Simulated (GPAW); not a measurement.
Here is a GPAW 26.7.0 calculation.

The input run.py:

```python
from ase.calculators.mixing import SumCalculator
from ase.eos import EquationOfState
from ase.io import Trajectory, read
from ase.units import GPa
from dftd3.ase import DFTD3
from gpaw import GPAW, PW

atoms = read('POSCAR')

traj = Trajectory('eos.traj', 'w')
volumes, energies = [], []
for x in [0.94, 0.96, 0.98, 1.0, 1.02, 1.04, 1.06]:
    a = atoms.copy()
    a.set_cell(atoms.cell * x**(1 / 3), scale_atoms=True)
    calc = GPAW(mode=PW(800),
                xc='RPBE',
                kpts={'size': (8, 8, 8), 'gamma': True},
                occupations={'name': 'fermi-dirac', 'width': 0.05},
                nbands=18,
                convergence={'density': 1e-05, 'energy': 1e-05},
                maxiter=150,
                txt=f'eos-{x:.2f}.txt')
    a.calc = SumCalculator([calc, DFTD3(method='rpbe', damping='d3zero')])
    energies.append(a.get_potential_energy())
    volumes.append(a.get_volume())
    p = -a.get_stress()[:3].mean() / GPa
    calc.write(f'eos-{x:.2f}.gpw')
    traj.write(a)
    print(f'{x:.2f} {volumes[-1]:10.4f} A^3 {energies[-1]:14.6f} eV {p:9.3f} GPa', flush=True)

v0, e0, B = EquationOfState(volumes, energies, eos='birchmurnaghan').fit()
print(f'V0 = {v0:.4f} A^3, E0 = {e0:.6f} eV, B0 = {B / GPa:.2f} GPa')
```

File POSCAR:

```
CdO
1.0
    0.0000000000      2.3495000000      2.3495000000
    2.3495000000      0.0000000000      2.3495000000
    2.3495000000      2.3495000000      0.0000000000
Cd O
1 1
Direct
    0.0000000000      0.0000000000      0.0000000000
    0.5000000000      0.5000000000      0.5000000000
```

Potentials or basis: the program's PAW data sets (release 1.2.1) made for this functional, pw.

Command:

```console
$ OMP_NUM_THREADS=1 python run.py
```

(1) What does it give for the equilibrium volume?

(2) What does it give for the bulk modulus?

Results:

(1) 13.87 Å³/atom (rough: see the caveat).

(2) 114 GPa (rough).

Caveat: the minimum lies near or beyond the end of the volumes run.

Time and hardware: the RPBE+D3 equation of state behind this (2 atoms in its input) took 98 s (wall time) on one thread of Arm Neoverse V2. The host was shared with other jobs, which can slow a run.
